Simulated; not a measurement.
Ca2YNbO6 — field gradients at the nuclei

The cell is a computed structure from the Materials Project (it need not be an observed phase), taken as it stands.

```cif
data_Ca2YNbO6
_symmetry_space_group_name_H-M 'P2_1/c'
_symmetry_Int_Tables_number 14
_cell_length_a 5.6550
_cell_length_b 5.8702
_cell_length_c 9.8938
_cell_angle_alpha 90.000
_cell_angle_beta 124.463
_cell_angle_gamma 90.000
loop_
_atom_site_label
_atom_site_type_symbol
_atom_site_symmetry_multiplicity
_atom_site_Wyckoff_symbol
_atom_site_fract_x
_atom_site_fract_y
_atom_site_fract_z
Ca Ca 4 e 0.2652 0.9457 0.7507
Y Y 2 a 0.0000 0.5000 0.5000
Nb Nb 2 d 0.5000 0.5000 0.0000
O9 O 4 e 0.1513 0.5461 0.7658
O13 O 4 e 0.2695 0.1838 0.5593
O17 O 4 e 0.3858 0.7104 0.5629
```

One atom of each set is listed.

The numbers come from a DFT calculation (PBE, plane waves and PAW, scalar-relativistic, 420 eV cutoff, Γ-centred 5×4×3 k-points, Fermi–Dirac smearing 0.02 eV).

C_Q = eQV_zz/h, which is 24.18 MHz for Q = 1 b and V_zz = 10²¹ V/m²; η = (V_xx − V_yy)/V_zz.

⁴³Ca: I = 7/2, Q = -40.80 mb; ⁹³Nb: I = 9/2, Q = -320.0 mb; ¹⁷O: I = 5/2, Q = -25.58 mb. Quadrupole moments are those of Pyykkö's year-2017 table.

Q: Which values are expected at the nuclei?

A: 

| site | atoms | first shell | V_zz (10²¹ V/m²) | η | C_Q (MHz) |
| --- | --- | --- | --- | --- | --- |
| Ca | 4 | 8 O at 2.34–2.94 Å | -2.57 | 0.50 | 2.53 |
| Y | 2 | 6 O at 2.26–2.27 Å | 2.39 | 0.09 | – |
| Nb | 2 | 6 O at 2.02–2.04 Å | 2.72 | 0.95 | -21.0 |
| O9 | 4 | 1 Nb at 2.04 Å, 1 Y at 2.27 Å, 2 Ca at 2.34–2.46 Å | -0.88 | 0.53 | 0.542 |
| O13 | 4 | 1 Nb at 2.02 Å, 1 Y at 2.26 Å, 1 Ca at 2.36 Å; also 2 Ca at 2.69–2.94 Å | 1.18 | 0.32 | -0.733 |
| O17 | 4 | 1 Nb at 2.04 Å, 1 Y at 2.27 Å, 1 Ca at 2.37 Å; also 2 Ca at 2.69–2.91 Å | -1.33 | 0.61 | 0.821 |

At O13 V_zz stands upright on the plane through its three neighbours (within 9°).

Y has no stable isotope with a ground-state quadrupole moment in the table, so no C_Q is given.

The largest force is 0.4 eV/Å, so the atoms aren't at the calculated equilibrium and relaxing them would move these values. Without spin–orbit coupling (the program notes it for Nb and Y) the gradients can shift by some per cent, and by up to a factor of two, as the program warns. Where η is near 1 the sign of V_zz means little.

Hardware: 1 thread of Intel Xeon Platinum 8488C (Sapphire Rapids) (x86_64; 2 cores open to the job, memory cap 2.5 GiB, no GPU), a shared host with a load of 0.4 a core. Wall time 41 s, CPU time 41 s, peak memory 0.94 GiB.
